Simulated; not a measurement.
# YCl (R-3m): reference runs

Aim: a first look at YCl with PBE, on the cell as given and on a disturbed one.

Everything below comes from runs of the program. Logs are shortened: lines on timing, memory, paths and dates and some standing lists are left out, and cuts for length are marked.

### Step 1. The structure

The structure is trigonal, space group R-3m (No. 166). The conventional cell has a = 3.752 Å, b = 3.752 Å, c = 27.525 Å, α = 90.00°, β = 90.00°, γ = 120.00°. Around Y (site symmetry 3m) lie 3 Cl at 2.75 Å. Cl (site symmetry 3m) is surrounded by 3 Y at 2.75 Å.

### Step 2. Single point, PBE

The input, input.yaml:

```yaml
crystal:
  lattice:
    - [1.87615, 1.0831957075, 9.175]
    - [-1.87615, 1.0831957075, 9.175]
    - [0.0, -2.1663914151, 9.175]
  atoms:
    - { symbol: "Y", position: [0.78317, 0.78317, 0.78317] }
    - { symbol: "Y", position: [0.21683, 0.21683, 0.21683] }
    - { symbol: Cl, position: [0.6117, 0.6117, 0.6117] }
    - { symbol: Cl, position: [0.3883, 0.3883, 0.3883] }
hamiltonian:
  xc: pbe
  pseudopotentials: { kind: paw }
kpoints:
  mp_grid: { grid: [8, 8, 8] }
scf:
  occupations: { method: fermi_dirac, width: 0.05 }
output:
  forces: true
  stress: true
  eigenvalues: true
```

Potentials or basis: built-in PAW.

Started as:

```sh
$ dft run input.yaml --threads 2 --pin off --max-ram 5120MiB --backend cpu --events-out ev --progress --plain --runs-dir out
```

What it wrote:

```text
Warning: RAYON_NUM_THREADS=2 ignored (pool sized by the plan → 2); use --threads N
basis.fft_grid_basis auto: the FFT boxes are laid along the combinations [[1, 0, -1], [0, 1, -1], [0, 0, 1]] of the cell's own vectors, 3.752, 3.752 and 9.427 Å long. The dense box has 27×27×64 points. Along the cell's own vectors, as sized, it would have 64×64×64, 5.62 times as many. Of the 12 symmetry operations that the crystal satisfies within crystal.symmetry.tolerance (time reversal apart; of a slab, those that keep its plane) the dense box along the cell's own vectors carries 12, and the one as laid loses 8 of those. basis.fft_grid_basis: typed keeps the cell's own vectors: state it where this run's energies or levels are differenced outside the engine with another run's, or held beside a run that keeps those vectors.
Engine: dft, aarch64-unknown-linux-gnu
Pseudopotentials: kind: paw
Pseudopotential: Y, paw, valence charge 11, recommended cutoff 420 eV (normal), Y.paw
Pseudopotential: Cl, paw, valence charge 7, recommended cutoff 420 eV (normal), Cl.paw
Functional definition: PBE
  parameter kappa = 0.804
  parameter beta = 0.06672455060314922
  exchange = pbe_x(kappa = kappa, mu = beta*pi^2/3)
  correlation = pbe_c(beta = beta)
Crystal: 4 atoms, lattice volume = 111.875 Å³
Basis set: ecut = 420 eV, 2197 PW (Γ), FFT grids on a1−a3, a2−a3, a3, exchange–correlation on 54×54×128 points (8 copies of the dense FFT grid, shifted against one another)
Bands: 22, of which v1, the nominal top of the filled ones, is band 18 counted from 1 (17 counted from 0)
Symmetry: 12 space group operations
Space group: R-3m (ITA 166), of the structure as read, at distance tolerance 4.8e-5 Å
k-points: 65 of 512
Non-local potential: Y, projectors of the file, l = 0: 3, l = 1: 2, l = 2: 2, l = 3: 1
Non-local potential: Cl, projectors of the file, l = 0: 2, l = 1: 2, l = 2: 2
PAW form: soft (Blöchl's): semilocal exchange-correlation on the pseudo side does not see the compensation charge
PAW one-centre angular grid: Y, 590 points (default); XC on 64 Gauss nodes
PAW one-centre angular grid: Cl, 110 points (default); XC on 64 Gauss nodes
Initial density: superposition of atomic densities (neutral atoms: chi_scale 0, normalization atom), corrected by the library's trained network
Initial wavefunctions: pseudopotential atomic-orbital guess
Functional: x = pbe(κ = 0.804, μ = 0.2195149727645171), c = pbe(β = 0.06672455060314922)
SCF iter   1: F=—  HF=-9862.206463 eV  |F-HF|=—  |Δ(HF+E_count)|=         —  Δρ=1.91e-3  dr2=5.10e-3  ethr=1.77e-3  ⟨swp⟩=6.0  Hψ=6385  notcnv=0
preconditioner: auto → LDOS  [metal: Δε(μ)=0.003 eV  Ē_g=5.725 eV  σ=0.050 eV  W_gap=0.01  n_scr=30 (ndim 8)  ℏωp=14.0 eV  f_vac=0.037  D(μ)=10.00/eV (n_scr^D=130)  β→1.0]
SCF iter   2: F=—  HF=-9862.209074 eV  |F-HF|=—  |Δ(HF+E_count)|=   2.61e-3  Δρ=4.20e-4  dr2=4.59e-4  ethr=1.42e-5  ⟨swp⟩=2.5  Hψ=3200  notcnv=0
SCF iter   3: F=—  HF=-9862.209135 eV  |F-HF|=—  |Δ(HF+E_count)|=   6.17e-5  Δρ=2.11e-4  dr2=1.64e-4  ethr=1.28e-6  ⟨swp⟩=2.0  Hψ=1973  notcnv=0
SCF iter   4: F=—  HF=-9862.209117 eV  |F-HF|=—  |Δ(HF+E_count)|=   1.80e-5  Δρ=1.09e-4  dr2=3.41e-5  ethr=4.56e-7  ⟨swp⟩=2.0  Hψ=1947  notcnv=0
SCF iter   5: F=—  HF=-9862.209114 eV  |F-HF|=—  |Δ(HF+E_count)|=   3.32e-6  Δρ=5.41e-5  dr2=8.15e-6  ethr=9.47e-8  ⟨swp⟩=2.0  Hψ=2048  notcnv=0
SCF iter   6: F=—  HF=-9862.209113 eV  |F-HF|=—  |Δ(HF+E_count)|=   8.47e-7  Δρ=1.79e-5  dr2=6.48e-7  ethr=2.26e-8  ⟨swp⟩=2.0  Hψ=1922  notcnv=0
SCF iter   7: F=-9862.209113 eV  HF=-9862.209113 eV  |F-HF|=3.17e-9  |Δ(HF+E_count)|=   2.28e-8  Δρ=4.32e-6  dr2=1.41e-8  ethr=2.78e-10  ⟨swp⟩=3.0  Hψ=6157  notcnv=0
SCF 1 converged in 7 iterations: F = -9862.209113 eV  dr2 = 1.41e-8
SCF converged after 7 iterations
Free energy (F): -9862.209113 eV
Harris-Foulkes:  -9862.209113 eV  (|F-HF|=3.17e-9)
Internal energy: -9862.133041 eV  (E = F + TS)
E sigma→0 (E₀):  -9862.171077 eV
Entropy (-TS):   -0.076072 eV (-19.018 meV/atom)
Fermi energy:    7.555809 eV
--- Per-component energies (eV) ---
  E_band       = -300.666938
  E_kinetic    = 933.640845
  E_local      = -1928.574525  (includes V_loc(G=0)·N_el)
  E_nonlocal   = 156.347179
  E_hartree    = 640.563579
  E_xc         = -561.658075
  E_vxc        = -643.145407  (∫ρ·V_xc dr)
  E_paw        = -6969.216952  (= ΣΔE_a)
  E_vpaw       = -100.063726  (= ΣTr[D̂ρ^β])
  E_aug_tail   = 0.000187  (compensation charges beyond the density's cutoff)
  E_ewald      = -2133.235279
  E_smearing   = -0.076072  (= −TS)
  E_closure    = -0.000000  (closes the sum)
  Σ components = -9862.209113   (vs F -9862.209113, Δ=0.00e0)
--- Forces (eV/Å), atoms counted from 1 ---
  atom   1  Y      0.00000000     0.00000000    -0.03251988
  atom   2  Y      0.00000000    -0.00000000     0.03251988
  atom   3  Cl     0.00000000    -0.00000000     0.15167931
  atom   4  Cl     0.00000000     0.00000000    -0.15167931
  max |Σ_I F_I| component: 2.78e-17 eV/Å
--- Stress (GPa, compression-positive) ---
        1.062415       0.000000       0.000000
        0.000000       1.062415      -0.000000
        0.000000      -0.000000       2.950574
  P = ⅓ Tr σ = 1.6918 GPa (16.918 kbar)
--- Band table (eV; the first three rows and the last of 65) ---
  k-point 0: bands = ["-35.2752", "-35.2353", "-15.4725", "-15.1820", "-15.1528", "-15.1528", "-15.0990", "-15.0990", "-9.1126", "-8.9147", "1.6190", "2.6181", "3.2307", "3.2307", "3.3454", "3.3454", "5.5072", "7.6038", "9.3009", "9.3009", "9.5765", "9.8461"]
  k-point 1: bands = ["-35.2701", "-35.2328", "-15.4504", "-15.2502", "-15.1663", "-15.1553", "-15.1262", "-15.1066", "-9.0686", "-8.8895", "1.7551", "2.6717", "2.9718", "3.0185", "3.1812", "3.3140", "5.7599", "7.5381", "8.8408", "9.3870", "9.6243", "9.9454"]
  k-point 2: bands = ["-35.2573", "-35.2275", "-15.4061", "-15.3617", "-15.2699", "-15.1978", "-15.1258", "-15.1214", "-8.9635", "-8.8311", "2.0037", "2.3673", "2.4966", "2.8411", "3.0708", "3.2242", "6.1837", "7.4660", "8.1245", "9.2992", "9.6554", "10.3545"]
  k-point 64: bands = ["-35.2752", "-35.2353", "-15.4713", "-15.1835", "-15.1528", "-15.1528", "-15.0990", "-15.0990", "-9.0904", "-8.9375", "1.7927", "2.3342", "3.2574", "3.2574", "3.3177", "3.3177", "5.8771", "7.3126", "9.2644", "9.2644", "9.4745", "9.8980"]
```

Wall time 4.2 s (2 threads of Arm Neoverse V1, shared host); peak memory 0.44 GiB.

Results:

```
Free energy            : -9862.2091 eV
Pressure               : 1.7 GPa
Largest force          : 0.152 eV/Å
Band gap on the k mesh : none (metal or under the smearing width)
```

Forces in eV/Å, atoms in the order of the input:
```
Y    0.000  0.000 -0.033
Y    0.000  0.000  0.033
Cl   0.000  0.000  0.152
Cl   0.000  0.000 -0.152
```

Stress tensor (GPa, compression positive):
```
1.06 0.00 0.00
0.00 1.06 0.00
0.00 0.00 2.95
```

Levels at points of the mesh, in eV from the Fermi level:
```
              k point  band 14  band 15  band 16  band 17  band 18  band 19  band 20  band 21  band 22
   (0.00, 0.00, 0.00)    -4.33    -4.21    -4.21    -2.05     0.05     1.75     1.75     2.02     2.29
  (0.00, 0.00, -0.50)    -4.67    -4.63    -4.48    -0.51    -0.26    -0.03     1.12     2.49     4.04
 (0.00, -0.50, -0.50)    -4.68    -4.65    -4.45    -0.62    -0.15    -0.08     1.24     2.44     4.47
(-0.50, -0.50, -0.50)    -4.30    -4.24    -4.24    -1.68    -0.24     1.71     1.71     1.92     2.34
```

### Step 3. Single point, PBE (atoms moved at random, drawn with an rms of 0.05 Å)

The input, input.yaml:

```yaml
crystal:
  lattice:
    - [1.87615, 1.0831957075, 9.175]
    - [-1.87615, 1.0831957075, 9.175]
    - [0.0, -2.1663914151, 9.175]
  atoms:
    - { symbol: "Y", position: [0.782344, 0.790485, 0.774638] }
    - { symbol: "Y", position: [0.215939, 0.207623, 0.226015] }
    - { symbol: Cl, position: [0.599248, 0.613942, 0.625909] }
    - { symbol: Cl, position: [0.380841, 0.404504, 0.378574] }
hamiltonian:
  xc: pbe
  pseudopotentials: { kind: paw }
kpoints:
  mp_grid: { grid: [8, 8, 8] }
scf:
  occupations: { method: fermi_dirac, width: 0.05 }
output:
  forces: true
  stress: true
  eigenvalues: true
```

Potentials or basis: built-in PAW.

Started as:

```sh
$ dft run input.yaml --threads 2 --pin off --max-ram 5120MiB --backend cpu --events-out ev --progress --plain --runs-dir out
```

What it wrote:

```text
Warning: RAYON_NUM_THREADS=2 ignored (pool sized by the plan → 2); use --threads N
basis.fft_grid_basis auto: the FFT boxes are laid along the combinations [[1, 0, -1], [0, 1, -1], [0, 0, 1]] of the cell's own vectors, 3.752, 3.752 and 9.427 Å long. The dense box has 27×27×64 points. Along the cell's own vectors, as sized, it would have 64×64×64, 5.62 times as many. basis.fft_grid_basis: typed keeps the cell's own vectors: state it where this run's energies or levels are differenced outside the engine with another run's, or held beside a run that keeps those vectors.
[... 9 set-up lines as earlier in the session ...]
Crystal: 4 atoms, lattice volume = 111.875 Å³
Basis set: ecut = 420 eV, 2197 PW (Γ), FFT grids on a1−a3, a2−a3, a3, exchange–correlation on 54×54×128 points (8 copies of the dense FFT grid, shifted against one another)
Bands: 22, of which v1, the nominal top of the filled ones, is band 18 counted from 1 (17 counted from 0)
Symmetry: 1 space group operations
Space group: P1 (ITA 1), of the structure as read, at distance tolerance 4.8e-5 Å
k-points: 260 of 512 (time reversal used)
[... 8 set-up lines as earlier in the session ...]
SCF iter   1: F=—  HF=-9862.204008 eV  |F-HF|=—  |Δ(HF+E_count)|=         —  Δρ=2.00e-3  dr2=4.76e-3  ethr=1.77e-3  ⟨swp⟩=5.9  Hψ=25768  notcnv=0
preconditioner: auto → LDOS  [metal: Δε(μ)=0.001 eV  Ē_g=5.668 eV  σ=0.050 eV  W_gap=0.00  n_scr=30 (ndim 8)  ℏωp=14.0 eV  f_vac=0.032  D(μ)=9.59/eV (n_scr^D=124)  β→1.0]
SCF iter   2: F=—  HF=-9862.206331 eV  |F-HF|=—  |Δ(HF+E_count)|=   2.32e-3  Δρ=4.13e-4  dr2=3.71e-4  ethr=1.32e-5  ⟨swp⟩=2.7  Hψ=12714  notcnv=0
SCF iter   3: F=—  HF=-9862.206400 eV  |F-HF|=—  |Δ(HF+E_count)|=   6.89e-5  Δρ=2.15e-4  dr2=1.42e-4  ethr=1.03e-6  ⟨swp⟩=2.9  Hψ=10515  notcnv=0
SCF iter   4: F=—  HF=-9862.206386 eV  |F-HF|=—  |Δ(HF+E_count)|=   1.47e-5  Δρ=7.84e-5  dr2=2.54e-5  ethr=3.94e-7  ⟨swp⟩=2.3  Hψ=10069  notcnv=0
SCF iter   5: F=—  HF=-9862.206384 eV  |F-HF|=—  |Δ(HF+E_count)|=   1.63e-6  Δρ=3.87e-5  dr2=5.79e-6  ethr=7.06e-8  ⟨swp⟩=2.6  Hψ=7957  notcnv=0
SCF iter   6: F=—  HF=-9862.206384 eV  |F-HF|=—  |Δ(HF+E_count)|=   3.90e-7  Δρ=1.96e-5  dr2=7.64e-7  ethr=1.61e-8  ⟨swp⟩=2.2  Hψ=7940  notcnv=0
SCF iter   7: F=—  HF=-9862.206383 eV  |F-HF|=—  |Δ(HF+E_count)|=   1.56e-7  Δρ=6.04e-6  dr2=1.31e-7  ethr=2.12e-9  ⟨swp⟩=2.0  Hψ=9974  notcnv=0
SCF iter   8: F=-9862.206383 eV  HF=-9862.206383 eV  |F-HF|=7.53e-9  |Δ(HF+E_count)|=   8.23e-9  Δρ=1.60e-6  dr2=1.02e-8  ethr=2.78e-10  ⟨swp⟩=4.1  Hψ=18221  notcnv=0
SCF 1 converged in 8 iterations: F = -9862.206383 eV  dr2 = 1.02e-8
SCF converged after 8 iterations
Free energy (F): -9862.206383 eV
Harris-Foulkes:  -9862.206383 eV  (|F-HF|=7.53e-9)
Internal energy: -9862.132826 eV  (E = F + TS)
E sigma→0 (E₀):  -9862.169604 eV
Entropy (-TS):   -0.073558 eV (-18.389 meV/atom)
Fermi energy:    7.540960 eV
--- Per-component energies (eV) ---
  E_band       = -300.534922
  E_kinetic    = 933.116849
  E_local      = -1909.708032  (includes V_loc(G=0)·N_el)
  E_nonlocal   = 156.322946
  E_hartree    = 631.336252
  E_xc         = -561.487392
  E_vxc        = -642.914786  (∫ρ·V_xc dr)
  E_paw        = -6969.181756  (= ΣΔE_a)
  E_vpaw       = -100.025376  (= ΣTr[D̂ρ^β])
  E_aug_tail   = 0.000187  (compensation charges beyond the density's cutoff)
  E_ewald      = -2142.531880
  E_smearing   = -0.073558  (= −TS)
  E_closure    = 0.000000  (closes the sum)
  Σ components = -9862.206383   (vs F -9862.206383, Δ=0.00e0)
--- Forces (eV/Å), atoms counted from 1 ---
  atom   1  Y     -0.03590870    -0.02812842     0.06631165
  atom   2  Y     -0.08207120     0.02163611     0.22047565
  atom   3  Cl     0.06327529     0.02106955    -0.09475532
  atom   4  Cl     0.05470997    -0.01457715    -0.19225229
  max |Σ_I F_I| component: 2.20e-4 eV/Å
--- Stress (GPa, compression-positive) ---
        0.580003       0.062630      -0.036115
        0.062630       0.955455       0.180482
       -0.036115       0.180482       2.441688
  P = ⅓ Tr σ = 1.3257 GPa (13.257 kbar)
--- Band table (eV; the first three rows and the last of 260) ---
  k-point 0: bands = ["-35.3104", "-35.2669", "-15.4961", "-15.2094", "-15.1838", "-15.1826", "-15.1348", "-15.1237", "-9.0979", "-8.8492", "1.6322", "2.6754", "3.2191", "3.2454", "3.4484", "3.4829", "5.4668", "7.5605", "9.2822", "9.2963", "9.5199", "9.7965"]
  k-point 1: bands = ["-35.3054", "-35.2644", "-15.4739", "-15.2792", "-15.1973", "-15.1803", "-15.1545", "-15.1414", "-9.0548", "-8.8229", "1.7698", "2.7209", "2.9587", "3.1420", "3.1934", "3.4316", "5.7244", "7.4988", "8.8311", "9.3751", "9.5622", "9.9434"]
  k-point 2: bands = ["-35.2931", "-35.2586", "-15.4257", "-15.3943", "-15.2942", "-15.2277", "-15.1603", "-15.1507", "-8.9527", "-8.7603", "2.0178", "2.3796", "2.5758", "2.9001", "3.0847", "3.3334", "6.1546", "7.4425", "8.1106", "9.2446", "9.6528", "10.3192"]
  k-point 259: bands = ["-35.3104", "-35.2669", "-15.4949", "-15.2109", "-15.1838", "-15.1826", "-15.1348", "-15.1237", "-9.0806", "-8.8672", "1.8052", "2.3836", "3.2293", "3.2573", "3.4345", "3.4725", "5.8528", "7.2661", "9.2455", "9.2567", "9.4239", "9.8436"]
```

It took 28 s on 2 threads of Arm Neoverse V1, shared host; peak memory 0.72 GiB.

Results:

```yaml
Free_energy: -9862.2064 eV
Pressure: 1.3 GPa
Largest_force: 0.236 eV/Å
Band_gap_on_the_k_mesh: none (metal or under the smearing width)
```

Forces in eV/Å, atoms in the order of the input:
```
Y   -0.036 -0.028  0.066
Y   -0.082  0.022  0.220
Cl   0.063  0.021 -0.095
Cl   0.055 -0.015 -0.192
```

Levels at points of the mesh, in eV from the Fermi level:
```
              k point  band 16  band 17  band 18  band 19  band 20  band 21
   (0.00, 0.00, 0.00)    -4.06    -2.07     0.02     1.74     1.76     1.98
  (0.00, 0.00, -0.50)    -4.36    -0.50    -0.29    -0.01     1.08     2.49
  (0.00, -0.50, 0.00)    -4.35    -0.53    -0.27    -0.04     1.16     2.47
 (0.00, -0.50, -0.50)    -4.36    -0.63    -0.16    -0.08     1.23     2.44
  (-0.50, 0.00, 0.00)    -4.38    -0.51    -0.28    -0.02     1.12     2.49
 (-0.50, 0.00, -0.50)    -4.33    -0.65    -0.17    -0.09     1.27     2.42
 (-0.50, -0.50, 0.00)    -4.34    -0.63    -0.18    -0.06     1.20     2.44
(-0.50, -0.50, -0.50)    -4.07    -1.69    -0.27     1.70     1.72     1.88
```
